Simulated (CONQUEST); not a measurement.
Runs of CONQUEST 1.3 on HgS (Metacinnabar). The structure is cubic, space group F-43m (No. 216). The conventional cell has a = 5.852 Å, b = 5.852 Å, c = 5.852 Å, α = 90.00°, β = 90.00°, γ = 90.00°. Hg (site symmetry -43m) is surrounded by 4 S at 2.53 Å. S (site symmetry -43m) is surrounded by 4 Hg at 2.53 Å. Measurements of this composition are mostly on another form, of space group No. 152.

```tsv
task	level	potentials or basis	spin	fixed moment (μB)	cell	k mesh	smearing	pressure (GPa)	moment (μB)	V0 of scaled cells (Å³/atom)	B0 (GPa)
single point	PW91	PseudoDojo NC PBE, DZP, grid cutoff 80 Ha	collinear, ferromagnetic start	1	atoms moved at random, drawn with an rms of 0.05 Å	5 × 5 × 4	fermi-dirac 0.027 eV	7.2	1.00	-	-
single point	revPBE	PseudoDojo NC PBE, DZP, multi-site functions of range 10 bohr, grid cutoff 120 Ha	collinear, ferromagnetic start	1	as given	6 × 6 × 4	methfessel-paxton of order 2 0.05 eV	9.2	1.00	-	-
equation of state	LDA	PseudoDojo NC LDA, DZP, grid of 40 × 40 × 60 points	off	-	as given	7 × 7 × 5	fermi-dirac 0.05 eV	-	-	24.90	(a)
equation of state	PBEsol	PseudoDojo NC PBEsol, DZP, grid of 40 × 40 × 60 points	off	-	as given	7 × 7 × 5	fermi-dirac 0.05 eV	-	-	(b)	60
single point	LDA	PseudoDojo NC LDA, SZP, grid cutoff 80 Ha	off	-	volume scaled by 1.25	5 × 5 × 4	fermi-dirac 0.1 eV	-8.1	-	-	-
```

Q: Estimate the missing entries.

A: (a) 67; (b) 25.70.

Caveats: the basis of atomic orbitals isn't converged, which shifts pressures, moduli and gaps; the potentials were made for another functional, which shifts forces and pressure (some runs); the total moment is fixed, so each spin has its own Fermi level (some runs); the DZP basis gives volumes some 2 % larger than converged bases do, and moduli off by several per cent (some runs); multi-site functions contract the basis, which raises the energy a little and makes forces and stress less exact (some runs); the atomic basis is small (some runs).

Runs at the PBE level aren't shown here.

Wall time of the runs: LDA single point, 10 s; LDA equation of state, 2.8 min; PW91 single point, 2.9 min; PBEsol equation of state, 3.4 min; revPBE single point, 6.4 min. They ran on one thread of Intel Xeon 6975P-C (Granite Rapids) or Intel Xeon Platinum 8488C (Sapphire Rapids). Launch command of the longest: `Conquest`. Each time covers all that its run computed. The hosts were shared with other jobs, which can slow a run.
